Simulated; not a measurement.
Ba2NF (R-3m) from a database of computed structures, relaxed with r2SCAN, was run under altered settings. All numbers are computed, without spin polarisation but where a row says otherwise.

```yaml
crystal:
  lattice:
    - [1.99655, 1.15271, 6.64317]
    - [-1.99655, 1.15271, 6.64317]
    - [0.00000, -2.30541, 6.64317]
  atoms:
    - { symbol: Ba, position: [0.75783, 0.75783, 0.75783] }
    - { symbol: Ba, position: [0.24217, 0.24217, 0.24217] }
    - { symbol: N, position: [0.50000, 0.50000, 0.50000] }
    - { symbol: F, position: [0.00000, 0.00000, 0.00000] }
```

The base run's other keys:
```yaml
kpoints:
  mp_grid: { grid: [4, 4, 4] }
hamiltonian:
  xc: hse06
scf:
  occupations: { method: fixed }
  n_extra_bands: 5
```

It takes 17 iterations with 1799 plane waves at 420 eV and 13 k points, and leaves a mean stress of -0.15 GPa. The gap over this mesh is 1.908 eV. It ran on 4 threads of Intel(R) Xeon(R) Platinum 8259CL CPU @ 2.50GHz (Skylake/Cascade Lake) (shared host).

Outcomes, with energy and stress as changes against the base:
```tsv
setting	outcome	ΔF (meV/atom)	Δ mean stress (GPa)	gap on the mesh (eV)	iterations	wall time
PBE hybrid, exx coeff 0.1, omega 0.5 1/Å	converged	–	+0.8	1.164	17	37 s
PBE hybrid, exx coeff 0.3, omega 0.3 1/Å	converged	–	-0.1	1.837	18	38 s
hamiltonian.xc: hf	converged	–	+4.2	7.937	36	55 s
```
A dash marks a value that wasn't obtained or can't be compared. Stress is positive in compression. The base took 32 s.

- PBE hybrid, exx coeff 0.1, omega 0.5 1/Å. That is 10 % exact exchange, screened with ω = 0.5 1/Å, against HSE06's 25 % screened at 0.208 1/Å. The mean stress moves by +0.8 GPa and the gap on the mesh by -0.744 eV (to 1.164). Totals of different functionals aren't comparable.
- PBE hybrid, exx coeff 0.3, omega 0.3 1/Å. That is 30 % exact exchange, screened with ω = 0.3 1/Å, against HSE06's 25 % screened at 0.208 1/Å. The mean stress moves by -0.1 GPa and the gap on the mesh by -0.072 eV (to 1.837). Totals of different functionals aren't comparable.
- hamiltonian.xc: hf. The mean stress moves by +4.2 GPa and the gap on the mesh by +6.029 eV (to 7.937). It's another functional on the same cell, so totals aren't comparable.

The runs are scalar-relativistic, without spin-orbit coupling.

The stress of a hybrid is loosely converged in these runs.
